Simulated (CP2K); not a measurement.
Runs of CP2K 2026.2 on ScCu. It takes space group Pm-3m (No. 221, cubic). Conventional cell: a = 3.256 Å, b = 3.256 Å, c = 3.256 Å, α = 90.00°, β = 90.00°, γ = 90.00°. Cu (site symmetry m-3m) has 8 Sc at 2.82 Å as nearest neighbours. Sc (site symmetry m-3m) is surrounded by 8 Cu at 2.82 Å. 

```csv
level,cutoff of the non-local correlation (Ry),gap on the mesh (eV),pressure (GPa)
vdW-DF-cx,300,none,-3.5
r2SCAN,-,none,-3.8
PBE,-,none,(b)
LDA,-,none,-7.2
optB88-vdW,300,none,(a)
```

Alike in all rows: task single point; potentials or basis POTENTIAL_UZH Cu GTH-PBE-q11, Sc GTH-PBE-q11; TZVP-MOLOPT-PBE-GTH basis; no spin polarisation; cell as given; k mesh 8 × 8 × 8; smearing fermi-dirac 0.05 eV.

Problem. Fill in the values left out.

Solution. (a) -0.8; (b) 0.2.

Caveats: the basis of atomic orbitals isn't converged, which shifts pressures, moduli and gaps; the potentials were made for another functional, which shifts forces and pressure (some runs).

A gap of «none» marks a metal or a gap under the smearing width.

Timing: 5 timed runs behind this (inputs of 2 atoms) took 1.7 to 4.2 min of wall time each (median 1.9 min), on one thread of Arm Neoverse V2. For example: LDA single point, 1.7 min; r2SCAN single point, 4.2 min. The times give a sense of scale, and aren't a controlled comparison. The hosts were shared with other jobs, which can slow a run.
